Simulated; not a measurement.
Structure: In5AgS8 (F-43m) from a database of computed structures, at its r2SCAN minimum. The symmetry is F-43m (No. 216, cubic); a = 10.883 Å in the conventional setting, 23.01 Å³ an atom. In is surrounded by 4 S at 2.52 Å; In is surrounded by 6 S at 2.58–2.70 Å; Ag is surrounded by 4 S at 2.50 Å; S is surrounded by 1 Ag at 2.50 Å and 3 In at 2.58 Å; S is surrounded by 4 In at 2.52–2.70 Å.

```xyz
14
Lattice="0.0000 5.4413 5.4413 5.4413 0.0000 5.4413 5.4413 5.4413 0.0000" Properties=species:S:1:pos:R:3 pbc="T T T"
In    0.0000    0.0000    0.0000
In    4.1450    6.7376    4.1450
In    4.1450    4.1450    6.7376
In    6.7376    4.1450    4.1450
In    6.7376    6.7376    6.7376
Ag    2.7206    2.7206    2.7206
S     4.1620    4.1620    4.1620
S     4.1620    6.7206    6.7206
S     6.7206    6.7206    4.1620
S     6.7206    4.1620    6.7206
S     6.8983    9.4255    6.8983
S     9.4255    6.8983    6.8983
S     6.8983    6.8983    9.4255
S     9.4255    9.4255    9.4255
```

3 runs of a PAW code on this cell differ in the functional (and in the settings that go with it). Levels are in eV from each run's valence top; v1 is the last filled band, c1 the first empty one.

Run A, mean stress -0.1 GPa (compression positive):

| point | v5 | v3 | v1 | c1 | c2 | c3 |
| --- | --- | --- | --- | --- | --- | --- |
| Γ | -0.60 | -0.06 | -0.06 | 0.98 | 2.36 | 2.36 |
| X | -1.49 | -0.36 | -0.35 | 3.33 | 3.94 | 4.10 |
| U | -1.24 | -0.78 | -0.10 | 3.33 | 3.98 | 4.03 |
| L | -0.95 | -0.74 | -0.04 | 2.53 | 3.51 | 3.51 |

Run B, mean stress 0.0 GPa (compression positive):

| point | v5 | v3 | v1 | c1 | c2 | c3 |
| --- | --- | --- | --- | --- | --- | --- |
| Γ | -0.64 | -0.06 | -0.06 | 0.45 | 1.75 | 1.75 |
| X | -1.51 | -0.40 | -0.33 | 2.64 | 3.27 | 3.37 |
| U | -1.17 | -0.79 | -0.11 | 2.64 | 3.27 | 3.31 |
| L | -1.01 | -0.81 | -0.04 | 1.90 | 2.82 | 2.82 |

Run C, mean stress +2.0 GPa (compression positive):

| point | v5 | v3 | v1 | c1 | c2 | c3 |
| --- | --- | --- | --- | --- | --- | --- |
| Γ | -0.58 | -0.08 | -0.08 | 0.04 | 1.49 | 1.49 |
| X | -1.42 | -0.35 | -0.33 | 2.32 | 2.88 | 3.03 |
| U | -1.16 | -0.74 | -0.10 | 2.31 | 2.91 | 2.97 |
| L | -0.93 | -0.73 | -0.04 | 1.57 | 2.49 | 2.49 |

Task: Match the runs to PBE, r2SCAN, HSE06.

Result: A is HSE06, B is r2SCAN, C is PBE. In order of the gap: PBE 0.04, r2SCAN 0.45, HSE06 0.98 eV.

The values are computed, spin-unpolarised, and not measurements.

Spin-orbit coupling is left out, which matters wherever the heavy atoms make up the band edges.

The program warns that its thresholds are loose for a hybrid's stress.

Gaps or overlaps of about a tenth of an eV are at the limit of these meshes: between the points read a gap can be smaller or closed.

The meshes of the hybrids are coarse, so their gaps aren't converged to the digits shown.

Wall time of the runs with 14 atoms in the input: PBE relaxation, 8.5 s; r2SCAN relaxation, 28 s; r2SCAN single point, 29 s; PBE band structure, 45 s; HSE06 single point, 72 s. They ran on one NVIDIA H100 GPU, with 2 threads of AMD EPYC 7R13 (Zen 3). The times give a sense of scale, and aren't a controlled comparison. The hosts were shared, so the times are rough. The program was a development build.
